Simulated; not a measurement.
The computed numbers are results of PBE, scalar-relativistic (no spin polarisation) in a plane-wave PAW code at 420 eV, 10×10×10 k-mesh, Gaussian smearing of 0.05 eV. The datasets are the program's generated set soft_2.

A compound ZnX has these computed properties.

- Space group: Pm-3m (No. 221)
- Conventional cell: a = 3.183 Å, b = 3.183 Å, c = 3.183 Å, α = 90.00°, β = 90.00°, γ = 90.00°
- Volume: 16.12 Å³/atom
- Band gap: zero (metallic)
- Density of states at the Fermi level: 0.25 states/(eV·atom)
- Bader charges: Zn 0.30; X -0.30 e
- Formation energy from the elements (0 K, uncorrected): -0.04 eV/atom
- Bulk modulus (Birch–Murnaghan): 93 GPa
- Pressure derivative B0′: 5.7

Sites: Zn on 1b, X on 1a.

**Question.** Which element is X?
A. Ag
B. In
C. Cd
D. Pd

**Answer.** A. X is Ag, so the compound is ZnAg.

The chain of runs began from a cell as deposited in COD, expanded in volume.

Timing: 5 of the runs behind this (PBE single point; inputs of 2 atoms) took 1.1 to 10 s of wall time each (median 1.2 s), on 2 threads of Arm Neoverse V1. The hosts were shared, so the times are rough. The program was a development build.
